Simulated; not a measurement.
## Bands of K2Se

```xyz
3
Lattice="0.0000 3.8380 3.8380 3.8380 0.0000 3.8380 3.8380 3.8380 0.0000" Properties=species:S:1:pos:R:3 pbc="T T T"
K     1.9190    1.9190    1.9190
K     5.7570    5.7570    5.7570
Se    0.0000    0.0000    0.0000
```

Atoms are numbered in the order listed.

The cell is COD entry 1011376, as deposited and not checked against the literature; nothing was relaxed.

All numbers below come from DFT, PBE, all-electron LAPW, scalar-relativistic.

Sampling and basis: a Γ-centred 6×6×6 k mesh, Fermi–Dirac smearing of 0.03 eV, basis error target 1 meV/atom, no spin polarisation.

Points in fractions of the reciprocal vectors of this cell: Γ (0, 0, 0), X (0.5, 0, 0.5), U (0.625, 0.25, 0.625), K (0.375, 0.375, 0.75), L (0.5, 0.5, 0.5), W (0.5, 0.25, 0.75). The path joins them by straight lines in the order Γ–X–U–K–Γ–L–W–X; legs that retrace an earlier one aren't tabulated. Energies are in eV from the top of the valence band.

Q: Is there a gap, and where are the band edges?

A: 2.15 eV, indirect from X (0.5, 0, 0.5) to Γ.

Q: List the levels between -20 and 5 eV at the symmetry points.

A: 
Γ: -12.92 (×3), -12.74 (×3), -10.02, -0.13 (×3), 2.15
X: -13.08, -12.96 (×2), -12.71 (×2), -12.69, -9.82, -0.76, 0.00 (×2), 3.37, 4.95
U: -13.06, -12.94, -12.93, -12.75, -12.74, -12.69, -9.82, -0.57, -0.23, 0.00, 3.63
K: -13.06, -12.94, -12.93, -12.75, -12.74, -12.69, -9.82, -0.57, -0.23, 0.00, 3.63
L: -12.91, -12.85, -12.84 (×2), -12.83 (×2), -9.86, -0.66, -0.03 (×2), 4.52, 4.70
W: -13.06, -12.98, -12.84 (×2), -12.70 (×2), -9.82, -0.40 (×2), -0.02, 3.62

The run behind this (3 atoms in its input) took 19 s of wall time on one thread of Arm Neoverse V2, with a peak memory of 0.27 GiB. The command was `dft run input.yaml --threads 1 --pin off --max-ram 4096MiB --backend cpu --events-out ev --progress --plain --runs-dir out`. The host was shared with other jobs. The program was a development build.
